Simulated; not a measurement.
# InGaAs2: under pressure

An exercise on one series of results from a longer session: the logs are not shown, and one member is left open.

Program: an electronic-structure code. Level of theory: DFT r2SCAN, scalar-relativistic, plane waves, PAW. These are calculated values, not measurements.

2 further runs of the same task are left out: 2 set aside as unsound or not needed.

## Starting point

It takes space group P-4m2 (No. 115, tetragonal). The conventional cell has a = 4.153 Å, b = 4.153 Å, c = 5.922 Å, α = 90.00°, β = 90.00°, γ = 90.00°. In (site symmetry -4m2) is surrounded by 4 As at 2.62 Å. Ga (site symmetry -4m2) is surrounded by 4 As at 2.48 Å. Around As (site symmetry 2mm) lie 2 Ga at 2.48 Å and 2 In at 2.62 Å.

Structure file:

```
In Ga As
1.0
     4.15328    0.00000    0.00000
     0.00000    4.15328    0.00000
     0.00000    0.00000    5.92230
In Ga As
1 1 2
Direct
  0.00000 0.00000 0.50000
  0.50000 0.50000 0.00000
  0.50000 0.00000 0.76989
  0.00000 0.50000 0.23011
```

It goes back to an entry of the Materials Project, which need not be the stable form.

It is the result of an earlier relaxation at this level (volume 25.54 Å³/atom; gap on the mesh: 0.30 eV).

The first run:

input.yaml

```yaml
crystal:
  lattice:
    - [4.1796649506, 0.0, 0.0]
    - [0.0, 4.1796649506, 0.0]
    - [0.0, 0.0, 5.9599227148]
  atoms:
    - { symbol: In, position: [0.0, 0.0, 0.5] }
    - { symbol: Ga, position: [0.5, 0.5, 0.0] }
    - { symbol: As, position: [0.5, 0.0, 0.7698871176] }
    - { symbol: As, position: [0.0, 0.5, 0.2301128824] }
basis:
  ecutwfc: 500
kpoints:
  mp_grid: { grid: [8, 8, 6] }
hamiltonian:
  xc: r2scan
scf:
  occupations: { method: gaussian, width: 0.01 }
output:
  forces: true
  stress: true
  eigenvalues: true
relax:
  adjacent_minimum: "off"
  f_tol: 0.008
  max_steps: 50
  cell: { stress_tol: 0.08, p_target: -2.0 }
```

Command:

```sh
> dft run input.yaml --threads 1 --pin off --max-ram 2560MiB --backend cpu --events-out ev --progress --plain --runs-dir out
```

Steps of the session up to this table: -2 GPa; The gap over the whole zone at -2 GPa; Relaxing at 2 GPa; The gap over the whole zone at 2 GPa; Target pressure 5 GPa; Band edges over the zone at 5 GPa.

One of the session's tables, all rows but one given; the rest of the session is left out.

It belongs to the step «Volume, cell and gap against pressure». Lengths are those of the vectors of the cell that was run:

| P (GPa) | V (Å³/atom) | a (Å) | b (Å) | c (Å) | ΔH (eV/atom) |
| --- | --- | --- | --- | --- | --- |
| -2 | 26.41 | 4.201 | 4.201 | 5.986 | -0.324 |
| 0 | 25.54 | 4.153 | 4.153 | 5.922 | 0.000 |
| 2 | ? | ? | ? | ? | ? |
| 5 | 23.87 | 4.058 | 4.058 | 5.798 | 0.769 |

Estimate the missing values for P (GPa) = 2.

Worked estimate for «V (Å³/atom)». A straight line through the neighbours (0, 25.54) and (5, 23.87) gives 25.54 + (23.87 − 25.54) × (2 − 0) / (5 − 0) = 24.87; a parabola fitted to 3 rows on both sides gives 24.79.

The run gave: V (Å³/atom): 24.79; a (Å): 4.111; b (Å): 4.111; c (Å): 5.868; ΔH (eV/atom): 0.314. In «V (Å³/atom)» the line misses by +0.08 and the parabola by 0.00.

ΔH is E + PV over the energy at zero pressure; a, b and c are the vectors of the computed cell.

Cost: 7 of the runs behind this (inputs of 4 atoms) needed 57 s to 6.4 min of wall time each (median 2.7 min), on one thread of AMD EPYC (Zen 3) or Intel Xeon Platinum 8488C (Sapphire Rapids). The hosts were shared with other jobs. The program was a development build.
